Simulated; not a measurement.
The following input was run with an electronic-structure code.

```yaml
crystal:
  lattice:
    - [5.1043130374, 0.0, 0.0]
    - [-2.4910005661, 4.4570001785, 0.0]
    - [-2.4471433329, -1.5020516643, 4.7205651137]
  atoms:
    - { symbol: V, position: [0.295756, 0.151758, 0.4486], spin: -2.0 }
    - { symbol: V, position: [0.700186, 0.344778, 0.047035], spin: -2.0 }
    - { symbol: V, position: [0.704053, 0.851387, 0.547332], spin: 2.0 }
    - { symbol: V, position: [0.299775, 0.658546, 0.94892], spin: 2.0 }
    - { symbol: O, position: [0.18508, 0.937051, 0.748043] }
    - { symbol: O, position: [0.814979, 0.066319, 0.248176] }
    - { symbol: O, position: [0.499052, 0.451581, 0.243013] }
    - { symbol: O, position: [0.500643, 0.551601, 0.752653] }
    - { symbol: O, position: [0.796742, 0.249089, 0.742618] }
    - { symbol: O, position: [0.202983, 0.754112, 0.253165] }
basis:
  ecutwfc: 420
kpoints:
  mp_grid: { grid: [6, 4, 4] }
hamiltonian:
  xc: pbe
scf:
  occupations: { method: gaussian, width: 0.1 }
  lower_state_search: "off"
output:
  forces: true
  stress: true
  eigenvalues: true
  populations: true
magnetization:
  spin_polarized: true
```

Command:
```bash
dft run input.yaml --threads 2 --pin off --max-ram 5120MiB --backend cpu --events-out ev --progress --plain --runs-dir out
```

All numbers below come from DFT PBE, scalar-relativistic, plane waves, PAW.

Abridged output (iterations and final results):

```
SCF iter   1: F=—  HF=-15062.160369 eV  |F-HF|=—  |Δ(HF+E_count)|=         —  Δρ=5.84e-2 (↑5.84e-2 ↓5.84e-2) dr2=1.20e1  dr2_m=5.75e-1  M=0.001 μB ∫|m|=7.391 μB  β_m=0.30  ethr=3.10e-3  ⟨swp⟩=5.8  Hψ=18725  notcnv=0
spin=Collinear: Kerker preconditioning applied to the charge; magnetization (m = ρ↑ − ρ↓) channel mixes plain (no charge-response kernel on spin).
SCF iter   2: F=—  HF=-15061.062982 eV  |F-HF|=—  |Δ(HF+E_count)|=    1.10e0  Δρ=3.01e-2 (↑3.01e-2 ↓3.01e-2) dr2=1.77e0  dr2_m=4.95e-1  M=-0.002 μB ∫|m|=7.094 μB  β_m=0.30  ethr=3.10e-3  ⟨swp⟩=2.8  Hψ=12118  notcnv=0  defer=524
SCF iter   3: F=—  HF=-15061.231021 eV  |F-HF|=—  |Δ(HF+E_count)|=   1.68e-1  Δρ=2.28e-2 (↑2.28e-2 ↓2.28e-2) dr2=1.03e0  dr2_m=2.99e-1  M=0.009 μB ∫|m|=7.054 μB  β_m=0.30  ethr=2.02e-3  ⟨swp⟩=2.0  Hψ=7772  notcnv=0  defer=530
SCF iter   4: F=—  HF=-15061.389149 eV  |F-HF|=—  |Δ(HF+E_count)|=   1.58e-1  Δρ=3.48e-2 (↑3.48e-2 ↓3.11e-2) dr2=3.84e0  dr2_m=5.25e-1  M=-0.110 μB ∫|m|=6.974 μB  β_m=0.30  ethr=1.17e-3  ⟨swp⟩=3.0  Hψ=9169  notcnv=0  defer=530
SCF iter   5: F=—  HF=-15061.354766 eV  |F-HF|=—  |Δ(HF+E_count)|=   3.44e-2  Δρ=1.30e-2 (↑1.24e-2 ↓1.30e-2) dr2=2.70e-1  dr2_m=1.05e-1  M=-0.008 μB ∫|m|=6.948 μB  β_m=0.30  ethr=1.17e-3  ⟨swp⟩=2.3  Hψ=7602  notcnv=0  defer=551
SCF iter   6: F=—  HF=-15061.460593 eV  |F-HF|=—  |Δ(HF+E_count)|=   1.06e-1  Δρ=2.71e-2 (↑1.93e-2 ↓2.71e-2) dr2=1.78e0  dr2_m=2.93e-1  M=-0.142 μB ∫|m|=6.977 μB  β_m=0.30  ethr=3.06e-4  ⟨swp⟩=2.8  Hψ=9526  notcnv=0  defer=565
SCF iter   7: F=—  HF=-15061.464543 eV  |F-HF|=—  |Δ(HF+E_count)|=   3.95e-3  Δρ=1.81e-2 (↑1.81e-2 ↓1.14e-2) dr2=7.86e-1  dr2_m=1.12e-1  M=0.148 μB ∫|m|=6.987 μB  β_m=0.30  ethr=3.06e-4  ⟨swp⟩=2.5  Hψ=6782  notcnv=0  defer=571
SCF iter   8: F=—  HF=-15061.462090 eV  |F-HF|=—  |Δ(HF+E_count)|=   2.45e-3  Δρ=4.97e-3 (↑4.67e-3 ↓4.97e-3) dr2=1.64e-2  dr2_m=1.78e-2  M=0.040 μB ∫|m|=6.997 μB  β_m=0.30  ethr=3.06e-4  ⟨swp⟩=2.2  Hψ=6732  notcnv=0  defer=573
Mixer restart at iter 8: flushing history
spin-set hold released at iteration 8 (site moments contracting): the magnetisation degrees of freedom join the quasi-Newton model from the next iteration; the mixer history was flushed
SCF iter   9: F=—  HF=-15061.475274 eV  |F-HF|=—  |Δ(HF+E_count)|=   1.32e-2  Δρ=5.70e-3 (↑5.70e-3 ↓3.72e-3) dr2=3.88e-2  dr2_m=1.53e-2  M=-0.081 μB ∫|m|=7.002 μB  β_m=0.30  ethr=1.86e-5  ⟨swp⟩=1.7  Hψ=6422  notcnv=0  defer=567
SCF iter  10: F=—  HF=-15061.485387 eV  |F-HF|=—  |Δ(HF+E_count)|=   1.01e-2  Δρ=6.85e-3 (↑6.85e-3 ↓5.39e-3) dr2=1.24e-1  dr2_m=1.81e-2  M=0.163 μB ∫|m|=7.007 μB  β_m=0.02  ethr=1.86e-5  ⟨swp⟩=2.0  Hψ=8307  notcnv=0  defer=563  recentre
SCF iter  11: F=—  HF=-15061.476575 eV  |F-HF|=—  |Δ(HF+E_count)|=   8.81e-3  Δρ=3.44e-3 (↑3.44e-3 ↓3.42e-3) dr2=6.05e-3  dr2_m=9.28e-3  M=0.003 μB ∫|m|=7.004 μB  β_m=0.08  ethr=1.86e-5  ⟨swp⟩=1.9  Hψ=6291  notcnv=0  defer=562
SCF iter  12: F=—  HF=-15061.487876 eV  |F-HF|=—  |Δ(HF+E_count)|=   1.13e-2  Δρ=2.36e-3 (↑2.36e-3 ↓2.08e-3) dr2=4.54e-3  dr2_m=3.63e-3  M=-0.014 μB ∫|m|=7.013 μB  β_m=0.14  ethr=6.87e-6  ⟨swp⟩=2.0  Hψ=9888  notcnv=0  defer=562
SCF iter  13: F=—  HF=-15061.494797 eV  |F-HF|=—  |Δ(HF+E_count)|=   6.92e-3  Δρ=6.50e-4 (↑6.50e-4 ↓5.70e-4) dr2=1.05e-3  dr2_m=1.70e-4  M=-0.004 μB ∫|m|=7.031 μB  β_m=0.18  ethr=5.16e-6  ⟨swp⟩=2.0  Hψ=9935  notcnv=0  defer=562
SCF iter  14: F=—  HF=-15061.494788 eV  |F-HF|=—  |Δ(HF+E_count)|=   8.71e-6  Δρ=4.36e-4 (↑3.84e-4 ↓4.36e-4) dr2=4.44e-4  dr2_m=7.65e-5  M=-0.004 μB ∫|m|=7.030 μB  β_m=0.34  ethr=1.19e-6  ⟨swp⟩=1.0  Hψ=5565  notcnv=0  defer=562
SCF iter  15: F=—  HF=-15061.494829 eV  |F-HF|=—  |Δ(HF+E_count)|=   4.16e-5  Δρ=4.63e-4 (↑4.63e-4 ↓3.53e-4) dr2=5.90e-4  dr2_m=7.45e-5  M=0.013 μB ∫|m|=7.029 μB  β_m=0.41  ethr=5.05e-7  ⟨swp⟩=1.8  Hψ=7141  notcnv=0  defer=562
SCF iter  16: F=—  HF=-15061.494889 eV  |F-HF|=—  |Δ(HF+E_count)|=   6.00e-5  Δρ=2.46e-4 (↑1.93e-4 ↓2.46e-4) dr2=1.70e-4  dr2_m=2.21e-5  M=0.001 μB ∫|m|=7.027 μB  β_m=0.54  ethr=5.05e-7  ⟨swp⟩=2.6  Hψ=9425  notcnv=0  defer=562
SCF iter  17: F=—  HF=-15061.494902 eV  |F-HF|=—  |Δ(HF+E_count)|=   1.28e-5  Δρ=3.47e-4 (↑8.85e-5 ↓3.47e-4) dr2=2.53e-4  dr2_m=2.55e-5  M=0.002 μB ∫|m|=7.027 μB  β_m=0.49  ethr=1.93e-7  ⟨swp⟩=1.7  Hψ=5685  notcnv=0  defer=562
SCF iter  18: F=—  HF=-15061.494905 eV  |F-HF|=—  |Δ(HF+E_count)|=   3.22e-6  Δρ=1.33e-4 (↑6.09e-5 ↓1.33e-4) dr2=4.56e-5  dr2_m=3.65e-6  M=0.001 μB ∫|m|=7.026 μB  β_m=0.55  ethr=1.93e-7  ⟨swp⟩=1.0  Hψ=5463  notcnv=0  defer=562
SCF iter  19: F=—  HF=-15061.494911 eV  |F-HF|=—  |Δ(HF+E_count)|=   5.66e-6  Δρ=6.47e-5 (↑6.47e-5 ↓5.26e-5) dr2=1.32e-5  dr2_m=1.12e-6  M=0.002 μB ∫|m|=7.026 μB  β_m=0.50  ethr=5.18e-8  ⟨swp⟩=2.4  Hψ=8655  notcnv=0  defer=567
SCF iter  20: F=—  HF=-15061.494912 eV  |F-HF|=—  |Δ(HF+E_count)|=   1.33e-6  Δρ=2.40e-5 (↑2.40e-5 ↓2.18e-5) dr2=1.84e-6  dr2_m=1.96e-7  M=0.000 μB ∫|m|=7.026 μB  β_m=0.75  ethr=1.50e-8  ⟨swp⟩=2.4  Hψ=7250  notcnv=0  defer=567
SCF iter  21: F=—  HF=-15061.494913 eV  |F-HF|=—  |Δ(HF+E_count)|=   6.41e-7  Δρ=1.03e-5 (↑1.03e-5 ↓8.48e-6) dr2=3.65e-7  dr2_m=2.91e-8  M=0.001 μB ∫|m|=7.026 μB  β_m=0.83  ethr=2.09e-9  ⟨swp⟩=2.0  Hψ=7672  notcnv=0  defer=567
SCF iter  22: F=-15061.494913 eV  HF=-15061.494913 eV  |F-HF|=1.56e-9  |Δ(HF+E_count)|=   9.74e-8  Δρ=2.81e-6 (↑2.77e-6 ↓2.81e-6) dr2=3.02e-8  dr2_m=1.64e-9  M=0.001 μB ∫|m|=7.026 μB  ethr=1.14e-10  ⟨swp⟩=8.2  Hψ=23582  notcnv=0
SCF 1 converged in 22 iterations: F = -15061.494913 eV  dr2 = 3.02e-8
SCF converged after 22 iterations
Magnetization: 0.0006 μB (44.0003 up, 43.9997 down)
Absolute magnetization: 7.0317 μB (∫|ρ↑−ρ↓|, with the PAW one-centre terms)
Spin contamination: 3.0115 ħ² per cell (⟨S²⟩ above its minimum at these occupations)
Per-site moments (μB) at R_I (Å): [(-1.31985642, 0.82154728), (-1.29947960, 0.81493550), (1.32053798, 0.82182719), (1.29921400, 0.81466966), (-0.01638933, 0.81466966), (0.01639018, 0.81493550), (0.00381824, 0.82807214), (-0.00376636, 0.82823100), (-0.00289211, 0.82797220), (0.00288854, 0.82791996)]
Free energy (F): -15061.494913 eV
Harris-Foulkes:  -15061.494913 eV  (|F-HF|=1.56e-9)
Internal energy: -15061.433274 eV  (E = F + TS)
E sigma→0 (E₀):  -15061.464094 eV
Entropy (-TS):   -0.061639 eV (-6.164 meV/atom)
Fermi energy:    11.714021 eV
--- Per-component energies (eV) ---
  E_band       = -830.491906
  E_kinetic    = 2378.057862
  E_local      = -6387.577103  (includes V_loc(G=0)·N_el)
  E_nonlocal   = 106.504756
  E_hartree    = 2645.603236
  E_xc         = -958.373113
  E_vxc        = -1218.120642  (∫ρ·V_xc dr)
  E_paw        = -5397.801806  (= ΣΔE_a)
  E_vpaw       = -1000.575485  (= ΣTr[D̂ρ^β])
  E_aug_tail   = 0.015588  (compensation charges beyond the density's cutoff)
  E_ewald      = -7447.862693
  E_smearing   = -0.061639  (= −TS)
--- Forces (eV/Å), atoms counted from 1 ---
  atom   1  V      0.08753636     0.00452281     0.54917265
  atom   2  V     -0.05239205     0.09703332    -0.51793543
  atom   3  V     -0.08649364    -0.00039989    -0.54984046
  atom   4  V      0.05077536    -0.10101942     0.51592005
  atom   5  O     -0.08783161    -0.13181551     0.01306318
  atom   6  O      0.08547400     0.13376135    -0.02418484
  atom   7  O      0.09346675    -0.38159624     0.14041743
  atom   8  O     -0.09373240     0.37889560    -0.13168398
  atom   9  O      0.37222473     0.08899104     0.13033287
  atom  10  O     -0.36902546    -0.08836811    -0.12525372
--- Stress (GPa, compression-positive) ---
      -12.542240      -1.862169      -0.734419
       -1.862168     -14.099775      -0.261387
       -0.734382      -0.261399     -11.957844
  P = ⅓ Tr σ = -12.8666 GPa (-128.666 kbar)
--- Band table (eV; the first three rows and the last of 104) ---
  k-point 0 ↑: bands = ["-53.9203", "-53.8962", "-52.2724", "-52.2371", "-27.8870", "-27.7794", "-27.7664", "-27.7375", "-27.7076", "-27.6644", "-26.4503", "-26.2878", "-26.1591", "-26.0910", "-25.9002", "-25.8786", "-8.3948", "-7.2462", "-7.1282", "-7.0269", "-7.0089", "-6.9221", "4.4399", "5.2641", "5.2866", "5.3578", "5.4684", "5.4736", "6.2220", "6.2382", "6.3121", "6.4352", "6.6039", "7.0201", "7.7441", "7.7787", "7.9775", "8.5371", "8.6118", "8.6165", "11.0595", "11.2788", "11.3413", "11.5773", "11.6667", "12.5087", "12.7608", "12.9420", "13.0183", "13.4227", "13.4586", "13.9323", "14.0716", "14.1342", "14.2627", "14.3262", "15.3450", "15.4209"]
  k-point 1 ↑: bands = ["-53.9191", "-53.8974", "-52.2715", "-52.2380", "-27.8800", "-27.7879", "-27.7592", "-27.7369", "-27.7140", "-27.6644", "-26.4431", "-26.2938", "-26.1628", "-26.0880", "-25.9117", "-25.8681", "-8.2168", "-7.2947", "-7.1712", "-7.0994", "-7.0385", "-6.9494", "4.8027", "5.3004", "5.4010", "5.4291", "5.5475", "5.5900", "5.9157", "6.0905", "6.1549", "6.4741", "6.7306", "7.3129", "7.5322", "7.6728", "7.8029", "8.0686", "8.4763", "8.5550", "11.3096", "11.3568", "11.4732", "11.5094", "11.6857", "12.3090", "12.8430", "12.9571", "13.2665", "13.4841", "13.5500", "13.7756", "13.9640", "14.1121", "14.2682", "14.5430", "15.2183", "15.2459"]
  k-point 2 ↑: bands = ["-53.9178", "-53.8987", "-52.2706", "-52.2390", "-27.8725", "-27.7930", "-27.7548", "-27.7352", "-27.7232", "-27.6637", "-26.4352", "-26.3006", "-26.1664", "-26.0852", "-25.9193", "-25.8616", "-7.7699", "-7.7593", "-7.1282", "-7.1159", "-7.0218", "-7.0168", "5.2791", "5.3891", "5.4350", "5.5048", "5.5995", "5.6630", "6.0764", "6.1828", "6.2819", "6.3230", "6.3950", "6.4288", "7.7653", "7.7980", "7.9592", "8.0471", "8.0763", "8.1671", "11.3298", "11.3709", "11.6910", "11.7541", "11.8312", "11.9779", "13.0308", "13.1561", "13.2428", "13.3830", "13.4927", "13.5189", "14.1279", "14.1825", "14.5334", "14.7157", "14.8280", "15.0384"]
  k-point 51 ↓: bands = ["-53.9187", "-53.8980", "-52.2712", "-52.2377", "-27.8801", "-27.7853", "-27.7618", "-27.7349", "-27.7231", "-27.6588", "-26.4400", "-26.2990", "-26.1589", "-26.0896", "-25.9201", "-25.8590", "-7.7525", "-7.3842", "-7.2332", "-7.2256", "-7.1974", "-7.0058", "4.6342", "4.8848", "4.9928", "5.6127", "5.7622", "5.9618", "6.1672", "6.4632", "6.5211", "6.5393", "6.8199", "6.8837", "7.6816", "7.7322", "7.7630", "7.9421", "8.0174", "8.4779", "11.0226", "11.2147", "11.4256", "11.6311", "11.6920", "12.1098", "12.9967", "13.1053", "13.3503", "13.3667", "13.4931", "13.7258", "13.9031", "14.1118", "14.3768", "14.5255", "14.6872", "15.2373"]
--- Löwdin populations: 10 sites ---
  site symbol q [e]    m [muB]
     0      V     11.7756    -1.7275
     1      V     11.7744    -1.7111
     2      V     11.7756     1.7279
     3      V     11.7744     1.7112
     4      O      6.7502    -0.0274
     5      O      6.7502     0.0274
     6      O      6.7684     0.0098
     7      O      6.7684    -0.0097
     8      O      6.7660    -0.0086
     9      O      6.7660     0.0086
  spilling = 0.003759 (of n_electrons = 88.000000)
```

The run converged.

It took 2.5 min on 2 threads of Intel(R) Xeon(R) Processor @ 2.50GHz (Skylake/Cascade Lake), on a shared host, peak memory 0.7 GiB.

The k mesh is coarse.